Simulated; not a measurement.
Structure: KI (Pm-3m) from a database structure, at its r2SCAN minimum. Space group Pm-3m (No. 221), cubic; conventional cell a = 4.291 Å, 39.51 Å³ an atom. K is surrounded by 8 I at 3.72 Å; I is surrounded by 8 K at 3.72 Å.

5 runs of the program on this cell differ in the functional (and in the settings that go with it). Levels are in eV from each run's valence top; v1 is the last filled band, c1 the first empty one.

Run A, mean stress 0.0 GPa (compression positive):
```
point      v4     v3     v2     v1    c1    c2
    Γ  -11.48  -0.37  -0.37  -0.37  4.04  5.27
    X  -11.16  -2.30  -0.29  -0.29  6.15  6.72
    M  -11.11  -1.74  -1.74   0.00  4.45  6.38
    R  -10.92  -1.69  -1.69  -1.69  6.14  6.14
```

Run B, mean stress +0.2 GPa (compression positive):
```
point      v4     v3     v2     v1    c1    c2
    Γ  -12.37  -0.41  -0.41  -0.41  5.37  6.87
    X  -12.01  -2.55  -0.31  -0.31  7.58  8.54
    M  -11.96  -1.93  -1.93   0.00  5.94  7.94
    R  -11.75  -1.85  -1.85  -1.85  7.68  7.68
```

Run C, mean stress 0.0 GPa (compression positive):
```
point      v4     v3     v2     v1    c1    c2
    Γ  -11.84  -0.38  -0.38  -0.38  4.57  5.86
    X  -11.51  -2.39  -0.30  -0.30  6.71  7.40
    M  -11.45  -1.81  -1.81   0.00  5.01  6.99
    R  -11.26  -1.75  -1.75  -1.75  6.72  6.72
```

Run D, mean stress +0.3 GPa (compression positive):
```
point      v4     v3     v2     v1    c1    c2
    Γ  -12.15  -0.40  -0.40  -0.40  4.99  6.48
    X  -11.80  -2.50  -0.31  -0.31  7.19  8.10
    M  -11.75  -1.89  -1.89   0.00  5.57  7.53
    R  -11.55  -1.82  -1.82  -1.82  7.30  7.30
```

Run E, mean stress -1.7 GPa (compression positive):
```
point      v4     v3     v2     v1    c1    c2
    Γ  -11.27  -0.37  -0.37  -0.37  2.99  4.56
    X  -10.95  -2.36  -0.30  -0.30  5.21  5.93
    M  -10.93  -1.74  -1.74   0.00  3.66  5.49
    R  -10.75  -1.69  -1.69  -1.69  5.42  5.42
```

Q: Match the runs to LDA, r2SCAN, r2SCANh, DDH-PBE0, PBE0.

A: A is r2SCAN, B is DDH-PBE0, C is r2SCANh, D is PBE0, E is LDA. In order of the gap: LDA 2.99, r2SCAN 4.04, r2SCANh 4.57, PBE0 4.99, DDH-PBE0 5.37 eV.

The values are computed, spin-unpolarised, and not measurements.

Spin-orbit coupling is left out, which matters wherever the heavy atoms make up the band edges.

The program warns that its thresholds are loose for a hybrid's stress.

The meshes of the hybrids are coarse, so their gaps aren't converged to the digits shown.

Timing: 9 timed runs behind this (inputs of 2 atoms) needed 0.89 to 24 s of wall time each (median 3.1 s), on 2 threads of AMD EPYC 9R45 (Zen 5). Of these: PBE band structure, 0.89 s; LDA single point, 1 s; r2SCAN single point, 1.3 s; r2SCAN relaxation, 3.1 s; PBE0 single point, 20 s; r2SCANh single point, 22 s. Launch command: `dft run input.yaml --threads 2 --pin off --max-ram 2211MiB --backend cpu --events-out ev --progress --plain --runs-dir out`. Each time covers all that its run computed. The hosts were shared, so the times are rough. The program was a development build.
